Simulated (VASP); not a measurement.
Set up this calculation in VASP 6.6.1, as the native input.

| Quantity | Value |
| --- | --- |
| Task | single point |
| Functional | PBEsol |
| Potentials or basis | VASP PAW PBE potentials, release 64 (Cd, Se, S) |
| Cutoff | 520 eV |
| k mesh | 7 × 7 × 4 |
| Occupations | fermi-dirac, width 0.05 eV |
| Spin | no spin polarisation |
| Ladder | free |
| Further INCAR settings | ALGO = Normal; EDIFF = 1e-07; NBANDS = 26 |

The structure of Cd2SeS lies in POSCAR:

```
Cd2SeS
1.0
    4.2976524075      0.0000000000      0.0000000000
   -2.1488262038      3.7218761616      0.0000000000
    0.0000000000      0.0000000000      7.0078730001
Cd Se S
2 1 1
Direct
    0.3333333333      0.6666666667      0.0096440000
    0.0000000000      0.0000000000      0.4902270000
    0.3333333333      0.6666666667      0.6257460000
    0.0000000000      0.0000000000      0.1223820000
```

The cell comes from a database or a generator and needn't be the stable form of this composition.

These files were run (other wordings do the same):

INCAR

```
PREC = Accurate ; ENCUT = 520
EDIFF = 1E-7 ; ISMEAR = -1
SIGMA = 0.05 ; LREAL = False
LASPH = True ; NELM = 60
ALGO = Normal ; ISIF = 2
LWAVE = False ; LCHARG = False
GGA = PS ; NBANDS = 26
```

KPOINTS

```
regular mesh
0
Gamma
  7 7 4
```

Potentials or basis: VASP PAW PBE potentials, release 64 (Cd, Se, S).

Run with:

```bash
$ cat potpaw_PBE.64/Cd/POTCAR potpaw_PBE.64/Se/POTCAR potpaw_PBE.64/S/POTCAR > POTCAR
$ mpirun -np 1 vasp_std > vasp.out
```

Results of the run:

```json
{"Pressure": "-2.7 GPa", "Largest force": "0.032 eV/Å", "Band gap on the k mesh": "0.56 eV, direct"}
```

Caveat: the PAW data sets were made with another functional, which shifts forces and pressure a little.

It took 31 s on 1 thread of Intel(R) Xeon(R) 6975P-C (Granite Rapids), on a shared host, peak memory 0.27 GiB.
